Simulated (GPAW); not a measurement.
# AlN (P6_3mc) in GPAW: settings compared

One crystal, AlN, is run at these levels: OLYP+D3, WC; tasks: relaxation of cell and atoms, electron localisation function.

Program: GPAW 26.7.0. These are calculated values, not measurements. Logs are shortened: lines on timing, memory, paths and dates and some standing lists are left out, and cuts for length are marked. The log counts tension as positive stress, the text compression.

**Experimental background.**

“Structural and optical properties of self-assembled AlN nanowires grown on SiO2/Si substrates by molecular beam epitaxy”, 2024, arxiv:2402.00216 quotes, for a bulk crystal of AlN at 0 K: band gap 6.0343 eV (an exciton energy, a little under the gap).

How close the calculation comes is told below.

### Step 1. Starting point

The structure is hexagonal, space group P6_3mc (No. 186). Conventional cell: a = 3.113 Å, b = 3.113 Å, c = 4.981 Å, α = 90.00°, β = 90.00°, γ = 120.00°. Al (site symmetry 3m) is surrounded by 4 N at 1.89 Å. N (site symmetry 3m) has 4 Al at 1.89 Å as nearest neighbours.

### Step 2. Relaxation of cell and atoms, OLYP+D3

Input file run.py:

```python
from ase import Atoms
from ase.calculators.mixing import SumCalculator
from ase.filters import FrechetCellFilter
from ase.io import write
from ase.optimize import BFGS
from dftd3.ase import DFTD3
from gpaw import GPAW, PW, setup_paths

setup_paths.insert(0, '.')

atoms = Atoms(['Al', 'Al', 'N', 'N'],
              cell=[[3.113, 0.0, 0.0],
                    [-1.5565, 2.695937082, 0.0],
                    [0.0, 0.0, 4.981]],
              scaled_positions=[[0.6666666667, 0.3333333333, 0.5],
                                [0.3333333333, 0.6666666667, 0.0],
                                [0.6666666667, 0.3333333333, 0.88],
                                [0.3333333333, 0.6666666667, 0.38]],
              pbc=True)

calc = GPAW(mode=PW(800),
            xc='GGA_X_OPTX+GGA_C_LYP',
            kpts={'size': (7, 7, 4), 'gamma': True},
            occupations={'name': 'fermi-dirac', 'width': 0.05},
            nbands=18,
            convergence={'density': 1e-05, 'energy': 1e-05},
            eigensolver='davidson',
            maxiter=150,
            txt='gpaw.txt')
atoms.calc = SumCalculator([calc, DFTD3(method='olyp', damping='d3zero')])
opt = BFGS(FrechetCellFilter(atoms), trajectory='relax.traj', logfile='-')
done = opt.run(fmax=0.02, steps=60)
calc.write('gs.gpw')
write('result.traj', atoms)
print('Converged:', done)
print('Cell:', atoms.cell.cellpar().round(4))
print('Volume:', round(atoms.get_volume(), 4))
print(atoms.get_scaled_positions().round(5))
```

Potentials or basis: PAW data sets generated in the run's folder for this functional, pw.

Run with:

```sh
$ gpaw-setup -f GGA_X_OPTX+GGA_C_LYP Al N
$ OMP_NUM_THREADS=1 python run.py
```

gpaw.txt:

```text
__  _  _
 | _ |_)|_||  |
 |__||  | ||/\| - 26.7.0

Input parameters:
  mode=PW(ecut=800.0),
  convergence={'density': 1e-05, 'energy': 1e-05},
  eigensolver=Davidson(niter=2),
  kpts=MonkhorstPack(size=(7, 7, 4), gamma=True),
  maxiter=150,
  nbands=18,
  occupations=Occupations(name='fermi-dirac', width=0.05),
  xc=XC(name='GGA_X_OPTX+GGA_C_LYP')

Diagonalizing LCAO Hamiltonian
Converting LCAO to pw mode

           N

           Al
        N

        Al

Atoms  # Å, Bohr magnetons
|   | symbol |         x |        y |        z |    initial magnetic moments |
|---|--------|-----------|----------|----------|-----------------------------|
| 0 |     Al |  1.556500 | 0.898646 | 2.490500 | ( 0.0000,  0.0000,  0.0000) |
| 1 |     Al | -0.000000 | 1.797291 | 0.000000 | ( 0.0000,  0.0000,  0.0000) |
| 2 |      N |  1.556500 | 0.898646 | 4.383280 | ( 0.0000,  0.0000,  0.0000) |
| 3 |      N | -0.000000 | 1.797291 | 1.892780 | ( 0.0000,  0.0000,  0.0000) |

Unit cell  # Å
| periodic |         x |        y |        z |  lengths |     angles |
|----------|-----------|----------|----------|----------|------------|
|      yes |  3.113000 | 0.000000 | 0.000000 | 3.113000 |  90.000000 |
|      yes | -1.556500 | 2.695937 | 0.000000 | 3.113000 |  90.000000 |
|      yes |  0.000000 | 0.000000 | 4.981000 | 4.981000 | 120.000000 |

Number of symmetries: 6
Symmetry operations  # r_c * U_cc + t_c -> r_c
|   | kind |            matrix            |
|---|------|------------------------------|
| 0 |  σ   |  1, 1, 0,  0,-1, 0,  0, 0, 1 |
| 1 |  E   |  1, 0, 0,  0, 1, 0,  0, 0, 1 |
| 2 |  C3  |  0, 1, 0, -1,-1, 0,  0, 0, 1 |
| 3 |  σ   |  0,-1, 0, -1, 0, 0,  0, 0, 1 |
| 4 |  σ   | -1, 0, 0,  1, 1, 0,  0, 0, 1 |
| 5 |  C3  | -1,-1, 0,  1, 0, 0,  0, 0, 1 |

BZ-sampling:
  Number of BZ points: 196
  Number of IBZ points: 28

  Monkhorst-Pack size: [7, 7, 4]
  Monkhorst-Pack shift: [0.0, 0.0, 0.125]

K-points  # in reciprocal-cell coordinates
|     |                                coordinates |     weight |
|-----|--------------------------------------------|------------|
|   0 | (  0.00000000,   0.00000000,   0.00000000) | 0.00510204 |
|   1 | (  0.00000000,   0.00000000,   0.25000000) | 0.01020408 |
|   2 | (  0.00000000,   0.00000000,   0.50000000) | 0.00510204 |
|   3 | (  0.14285714,   0.00000000,  -0.25000000) | 0.03061224 |
|   4 | (  0.14285714,   0.00000000,   0.00000000) | 0.03061224 |
|   5 | (  0.14285714,   0.00000000,   0.25000000) | 0.03061224 |
|   6 | (  0.14285714,   0.00000000,   0.50000000) | 0.03061224 |
|   7 | (  0.28571429,  -0.14285714,   0.00000000) | 0.03061224 |
|   8 | (  0.28571429,  -0.14285714,   0.25000000) | 0.06122449 |
|   9 | (  0.28571429,  -0.14285714,   0.50000000) | 0.03061224 |
| ... |                                            |            |
|  27 | (  0.42857143,   0.42857143,   0.50000000) | 0.03061224 |

Plane wave coefficients: 2177
Cutoff: 800.0 eV

Spin-components: 1 (collinear spins)
Bands:           18
Projectors:      20
Spin-degeneracy: 2
Datatype:        complex128
[... 71 lines left out ...]
density mixing:
  MSR1-Mixer
  Pratt-step length: 0.05
  Maximum mixing coefficient: 0.75
  Old densities: 10
  SVD Regularization: 0.005
  Good broyden scale: 1.0
  Trust region scale: 1.0
  Backstep threshold: 4.0
  History deletion threshold: 6.0
  Fourier metric: weight=20.0, sigma=0.015

occupation numbers:
  Fermi-Dirac:
    width: 0.0500  # eV

poisson solver:
  ecut: 6400.0  # eV

xc functional:
  name: GGA_X_OPTX+GGA_C_LYP with 2 nearest neighbor stencil

convergence criteria:
- Maximum integral of absolute [dens]ity change: 1e-05 electrons / valence electron
- Maximum [total energy] change in last 3 cyles: 1e-05 eV / valence electron
- Maximum integral of absolute [eigenst]ate change: 4e-08 eV^2 / valence electron
maximum number of iterations: 150

SCF iterations
|iter     | |      energy | eigst |  dens |
|---------|-|-------------|-------|-------|
|iter:   1| |  -31.384203 | -0.21 |       |
|iter:   2| |  -30.397178 | -1.78 | -0.55 |
|iter:   3| |  -27.602999 | -0.80 | -0.61 |
|iter:   4| |  -27.662249 | -2.19 | -1.22 |
|iter:   5| |  -27.693968 | -3.04 | -1.53 |
|iter:   6| |  -27.694145 | -4.22 | -2.67 |
|iter:   7| |  -27.694250 | -5.17 | -3.03 |
|iter:   8| |  -27.694249c| -6.67 | -3.79 |
|iter:   9| |  -27.694250c| -7.71c| -4.13 |
|iter:  10| |  -27.694250c| -8.16c| -4.47 |
|iter:  11| |  -27.694250c| -9.66c| -5.32c|

Converged in 11 steps
Energy contributions relative to reference atoms: (reference = -16180.601384)

Energy contributions:
  Kinetic:          35.511075
  Coulomb:         -30.412762
  Zero:              0.163108
  External:          0.000000
  Xc:              -32.955671
  Entropy:          -0.000000
  Spinorbit:         0.000000
  ----------------------------
  Free energy:     -27.694250
  Extrapolated:    -27.694250

dipole moment: (0.000001, -0.000002, -6.821363)  # |e|*Ang

Fermi level: 7.228
Eigenvalues  # (at kpt = [0.000, 0.000, 0.000])
| band index |      eig [eV] | occ [0-2] |
|------------|---------------|-----------|
|          0 |        -8.944 |     2.000 |
|          1 |        -6.851 |     2.000 |
|          2 |         0.379 |     2.000 |
|          3 |         5.457 |     2.000 |
|          4 |         5.457 |     2.000 |
|          5 |         6.113 |     2.000 |
[... 8 lines left out ...]
|         14 |        19.628 |     0.000 |
|         15 |        19.631 |     0.000 |
|        ... |               |           |
|         17 |        21.344 |     0.000 |
[... 925 lines left out ...]
Eigenvalues  # (at kpt = [0.000, 0.000, 0.000])
| band index |      eig [eV] | occ [0-2] |
|------------|---------------|-----------|
|          0 |        -8.876 |     2.000 |
|          1 |        -6.729 |     2.000 |
|          2 |         0.479 |     2.000 |
|          3 |         5.636 |     2.000 |
|          4 |         5.636 |     2.000 |
|          5 |         6.291 |     2.000 |
[... 8 lines left out ...]
|         14 |        20.010 |     0.000 |
|         15 |        20.011 |     0.000 |
|        ... |               |           |
|         17 |        21.617 |     0.000 |

Gap: 4.503 eV
Transition (v -> c):
  (s=0, k=0, n=7, [0.00, 0.00, 0.00]) -> (s=0, k=0, n=8, [0.00, 0.00, 0.00])
No difference between direct/indirect transitions

Stress tensor  # eV/Ang^3
|         x |         y |         z |
|-----------|-----------|-----------|
| -0.060546 | -0.000000 |  0.000000 |
| -0.000000 | -0.060546 | -0.000000 |
|  0.000000 | -0.000000 | -0.054850 |

Forces  # eV/Ang
|        x |        y |        z |
|----------|----------|----------|
|  0.00000 | -0.00000 | -0.03533 |  # Al   0
| -0.00000 | -0.00000 | -0.03531 |  # Al   1
| -0.00000 | -0.00000 |  0.03578 |  # N    2
|  0.00000 |  0.00000 |  0.03578 |  # N    3

# Writing to gs.gpw (mode='')
```

stdout:

```text
Step          Energy          fmax
BFGS:    0      -29.451689        0.306940
BFGS:    1      -29.454624        0.256859
BFGS:    2      -29.459520        0.096547
BFGS:    3      -29.459835        0.066335
BFGS:    4      -29.459988        0.001781
Converged: True
Cell: [  3.0903   3.0903   4.9541  90.      90.     120.    ]
Volume: 40.9734
[[0.66667 0.33333 0.49932]
 [0.33333 0.66667 0.99932]
 [0.66667 0.33333 0.88069]
 [0.33333 0.66667 0.38068]]
```

It took 82 s on 1 thread of Arm Neoverse V1, shared host; peak memory 0.21 GiB.

Results:

- Free energy: -29.4600 eV
- Relaxed volume: 10.24 Å³/atom
- Relaxed cell: a = 3.090 Å, b = 3.090 Å, c = 4.954 Å, α = 90.00°, β = 90.00°, γ = 120.00°
- Space group after relaxing (to 0.05 Å): P6_3mc (No. 186)
- Energy gained by relaxing: 2.1 meV/atom
- Ionic steps: 5
- Pressure after relaxing: 0.0 GPa
- Band gap on the k mesh: 4.50 eV, direct
- Dispersion energy per atom: -0.451 eV

Step by step:
| step | energy change (eV) | largest force (eV/Å) | pressure (GPa) | volume (Å³) |
| --- | --- | --- | --- | --- |
| 1 | 0.0000 | 0.1061 | -4.01 | 41.80 |
| 2 | -0.0029 | 0.0604 | -3.48 | 41.69 |
| 3 | -0.0078 | 0.0905 | -0.79 | 41.13 |
| 4 | -0.0081 | 0.0666 | -0.45 | 41.06 |
| 5 | -0.0083 | 0.0003 | 0.02 | 40.97 |

Final structure:
```
Al N
1.0
     3.09032    0.00000    0.00000
    -1.54516    2.67629    0.00000
     0.00000    0.00000    4.95410
Al N
2 2
Direct
  0.66667 0.33333 0.49932
  0.33333 0.66667 0.99932
  0.66667 0.33333 0.88069
  0.33333 0.66667 0.38068
```

Levels at points of the mesh, in eV from the valence-band top:
| k point | band 4 | band 5 | band 6 | band 7 | band 8 | band 9 | band 10 | band 11 | band 12 | band 13 |
| --- | --- | --- | --- | --- | --- | --- | --- | --- | --- | --- |
| (0.00, 0.00, 0.00) | -0.86 | -0.86 | -0.21 | -0.21 | 0.00 | 4.50 | 7.03 | 10.96 | 11.49 | 11.49 |
| (0.00, 0.00, 0.50) | -3.34 | -0.55 | -0.55 | -0.55 | -0.55 | 6.79 | 6.79 | 10.69 | 10.69 | 11.79 |

Caveat: the real-space grid changes only in steps as the cell moves.

### Step 3. Electron localisation function, WC

Input file run.py:

```python
from ase import Atoms
from ase.dft.bandgap import bandgap
from ase.io import write
from ase.units import Bohr, GPa
from gpaw import GPAW, PW, setup_paths
from gpaw.elf import elf_from_dft_calculation

setup_paths.insert(0, '.')

atoms = Atoms(['Al', 'Al', 'N', 'N'],
              cell=[[3.113, 0.0, 0.0],
                    [-1.5565, 2.695937082, 0.0],
                    [0.0, 0.0, 4.981]],
              scaled_positions=[[0.6666666667, 0.3333333333, 0.5],
                                [0.3333333333, 0.6666666667, 0.0],
                                [0.6666666667, 0.3333333333, 0.88],
                                [0.3333333333, 0.6666666667, 0.38]],
              pbc=True)

calc = GPAW(mode=PW(800),
            xc='WC',
            kpts={'size': (10, 10, 6), 'gamma': True},
            occupations={'name': 'fermi-dirac', 'width': 0.05},
            nbands=18,
            convergence={'density': 1e-05, 'energy': 1e-05},
            mixer={'backend': 'pulay', 'beta': 0.02, 'nmaxold': 8, 'weight': 100.0},
            maxiter=150,
            txt='gpaw.txt')
atoms.calc = calc
energy = atoms.get_potential_energy()
forces = atoms.get_forces()
stress = atoms.get_stress()
calc.write('gs.gpw')
write('result.traj', atoms)
print(f'Energy: {energy:.6f} eV')
print('Forces (eV/A):')
print(forces.round(4))
print('Stress (GPa):', (stress / GPa).round(3))
print('Fermi level:', round(calc.get_fermi_level(), 4), 'eV')
print(f'Gap: {bandgap(calc)[0]:.4f} eV, direct: {bandgap(calc, direct=True)[0]:.4f} eV')

# fields on the real-space grid
write('density.cube', atoms, data=calc.get_pseudo_density() * Bohr**3)
write('potential.cube', atoms, data=calc.get_electrostatic_potential())
write('elf.cube', atoms, data=elf_from_dft_calculation(calc).data)
```

Potentials or basis: PAW data sets generated in the run's folder for this functional, pw.

Run with:

```sh
$ gpaw-setup -f WC Al N
$ OMP_NUM_THREADS=1 python run.py
```

Run time: 91 s. Hardware: 1 thread of Arm Neoverse V1, shared host; peak memory 0.22 GiB.

It converged, with:

```yaml
Free_energy: -31.1660 eV
Pressure: 0.9 GPa
Largest_force: 0.131 eV/Å
Band_gap_on_the_k_mesh: 4.16 eV, direct
```

Forces on the atoms (eV/Å):
```
Al   0.000  0.000 -0.131
Al   0.000  0.000 -0.131
N    0.000  0.000  0.131
N    0.000  0.000  0.131
```

Stress tensor (GPa, compression positive):
```
0.34 0.00 0.00
0.00 0.34 0.00
0.00 0.00 1.89
```

Levels at points of the mesh, in eV from the valence-band top:
```tsv
k point	band 5	band 6	band 7	band 8	band 9	band 10	band 11	band 12
(0.00, 0.00, 0.00)	-0.84	-0.18	-0.18	0.00	4.16	6.59	10.51	11.07
(0.00, 0.00, 0.50)	-0.52	-0.52	-0.52	-0.52	6.40	6.40	10.25	10.25
(0.50, 0.50, 0.00)	-3.36	-2.08	-1.79	-0.66	5.71	5.71	8.13	10.20
(0.50, 0.50, 0.50)	-1.45	-1.45	-1.36	-1.36	5.22	5.22	9.19	9.19
```

### Step 4. Against experiment

Step 3. Measured gap of AlN: 6.0343 eV (an exciton energy, a little under the gap; 0 K; quoted in “Structural and optical properties of self-assembled AlN nanowires grown on SiO2/Si substrates by molecular beam epitaxy”, 2024, arxiv:2402.00216). This calculation gives 4.16 eV (-1.87 eV). 2 values of this kind are on record (6.034 to 6.0343 eV); this one was drawn at random. The value is that of WC on a finite k mesh, which can miss the band edges, without temperature or zero-point motion. Semilocal functionals fall short of measured gaps as a rule.
